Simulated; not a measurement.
Relaxed bulk Cu2As:

```cif
data_structure
_symmetry_space_group_name_H-M 'P 1'
_symmetry_Int_Tables_number 1
_cell_length_a 3.7458
_cell_length_b 3.7458
_cell_length_c 5.8488
_cell_angle_alpha 90.000
_cell_angle_beta 90.000
_cell_angle_gamma 90.000
_cell_volume 82.06
loop_
_atom_site_label
_atom_site_type_symbol
_atom_site_fract_x
_atom_site_fract_y
_atom_site_fract_z
_atom_site_occupancy
Cu1 Cu 0.00000 0.00000 0.00000 1
Cu2 Cu 0.50000 0.50000 0.00000 1
Cu3 Cu 0.00000 0.50000 0.29798 1
Cu4 Cu 0.50000 0.00000 0.70202 1
As1 As 0.00000 0.50000 0.70932 1
As2 As 0.50000 0.00000 0.29068 1
```

Miller indices refer to the conventional cell of P4/nmm (No. 129), a = 3.746 Å, b = 3.746 Å, c = 5.849 Å, α = 90.00°, β = 90.00°, γ = 90.00°.

The (001) slab of 4 planes, 5.8 Å thick with 15 Å of vacuum as cut; outer planes Cu (top) and Cu (bottom).

These are results of DFT PBEsol, scalar-relativistic, plane waves, PAW, not measurements. Settings: cutoff 420 eV, Γ-centred mesh 9×9×1 on the computed 8-atom cell, Gaussian smearing of 0.10 eV; no spin polarisation. A dipole correction removes the field between periodic images along c.

The slab isn't stoichiometric (Cu3As), so its surface energy depends on the chemical potentials; it is given with the excess atoms taken from the element's standard state, a limit at which the compound may itself be unstable, so the figure can be too low.

With the atoms at the bulk's places:

```
Surface energy with the excess atoms taken from the elements : 2.07 J/m²
Work function                                                : 4.71 eV
```

Question: What changes when all atoms relax within this surface cell and its symmetry?

Answer: The energy falls by 0.081 J/m² a face, and the largest move is 0.12 Å.

- Surface energy with the excess atoms taken from the elements: 1.99 J/m²
- Work function: 4.51 eV

| plane (bottom to top) | atoms | spacing to next, bulk (Å) | relaxed (Å) | change (%) | rumpling (Å) |
| --- | --- | --- | --- | --- | --- |
| 1 | Cu2 | 1.721 | 1.598 | -7.2 | 0.000 |
| 2 | CuAs | 2.406 | 2.418 | +0.5 | 0.169 |
| 3 | CuAs | 1.721 | 1.598 | -7.2 | 0.169 |
| 4 | Cu2 |  |  |  | 0.000 |

Timing: 6 of the runs behind this needed 1.9 s to 3.7 min of wall time each (median 23 s), on 1 to 4 threads of Arm Neoverse V1 or Intel Xeon Platinum 8488C (Sapphire Rapids), where recorded. Of these: PBEsol single point (2 runs, 6 to 8 atoms), 13 to 34 s each on one thread; PBEsol relaxation (8 atoms), 2 min on one thread; PBEsol cell relaxation (6 atoms), 3.7 min on one thread. Launch command of the longest: `dft run input.yaml --threads 1 --pin off --max-ram 2560MiB --backend cpu --events-out ev --progress --plain --runs-dir out`. Each time covers all that its run computed. Some hosts were shared with other jobs. The program was a development build.
